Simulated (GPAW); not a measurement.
# SiC: relaxation of cell and atoms with SCAN

Crystal: SiC.

```
CELL_PARAMETERS angstrom
3.07569 0.00000 0.00000
-1.53785 2.66363 0.00000
0.00000 0.00000 10.07065
ATOMIC_POSITIONS crystal
Si 0.00000 0.00000 0.18789
Si 0.00000 0.00000 0.68789
Si 0.33333 0.66667 0.43784
Si 0.66667 0.33333 0.93784
C 0.00000 0.00000 0.00046
C 0.00000 0.00000 0.50046
C 0.33333 0.66667 0.24980
C 0.66667 0.33333 0.74980
```

The cell is a database's computed one.

```
Program             : GPAW 26.7.0
Task                : relaxation of cell and atoms
Functional          : SCAN
Potentials or basis : GPAW PAW data sets (gpaw-data 1.2.1)
Cutoff              : 800 eV
Basis               : pw
k mesh              : 6 × 6 × 2
Occupations         : fermi-dirac, width 0.05 eV
Spin                : no spin polarisation
Maxiter             : 150
Optimizer           : BFGS
Fmax                : 0.02 eV/Å
Max steps           : 40
Convergence         : density=1e-06 energy=1e-06 eigenstates=1e-10
```

```yaml
Relaxed_volume: 10.36 Å³/atom
Relaxed_cell: a = 3.080 Å, b = 3.080 Å, c = 10.085 Å, α = 90.00°, β = 90.00°, γ = 120.00°
Space_group_after_relaxing_to_0.05_Å: P6_3mc (No. 186)
Energy_gained_by_relaxing: 0.2 meV/atom
Ionic_steps: 4
Pressure_after_relaxing: -0.1 GPa
Band_gap_on_the_k_mesh: 2.58 eV, indirect (least direct gap 3.77 eV)
```

Step by step:
```csv
step,energy change (eV),largest force (eV/Å),pressure (GPa),volume (Å³)
1,0.0000,0.0175,0.90,82.50
2,-0.0002,0.0149,0.83,82.53
3,-0.0018,0.0255,-0.07,82.85
4,-0.0018,0.0188,-0.10,82.87
```

Final structure:
```
Si C
1.0
     3.08034    0.00000    0.00000
    -1.54017    2.66765    0.00000
     0.00000    0.00000   10.08457
Si C
4 4
Direct
  0.00000 0.00000 0.18763
  0.00000 0.00000 0.68763
  0.33333 0.66667 0.43759
  0.66667 0.33333 0.93759
  0.00000 0.00000 0.00016
  0.00000 0.00000 0.50016
  0.33333 0.66667 0.24948
  0.66667 0.33333 0.74948
```

Levels at points of the mesh, in eV from the valence-band top:
| k point | band 14 | band 15 | band 16 | band 17 | band 18 | band 19 |
| --- | --- | --- | --- | --- | --- | --- |
| (0.00, 0.00, 0.00) | -0.05 | 0.00 | 0.00 | 5.61 | 6.21 | 6.86 |
| (0.00, 0.00, 0.50) | -0.22 | -0.22 | -0.22 | 5.83 | 5.83 | 7.33 |
| (0.50, 0.50, 0.00) | -2.33 | -1.65 | -1.19 | 2.58 | 2.74 | 4.69 |
| (0.50, 0.50, 0.50) | -2.58 | -1.64 | -1.64 | 3.02 | 3.02 | 4.66 |

Wall time 8.5 min on 1 thread of AMD EPYC 7B13 (Zen 3), with other jobs on the host, peak memory 0.47 GiB.

Caveat: the k mesh is coarse; the forces don't sum to zero, a sign of grid noise; the real-space grid changes only in steps as the cell moves; the PAW data sets were made with another functional, which shifts forces and pressure a little. A k mesh can miss the band edges.
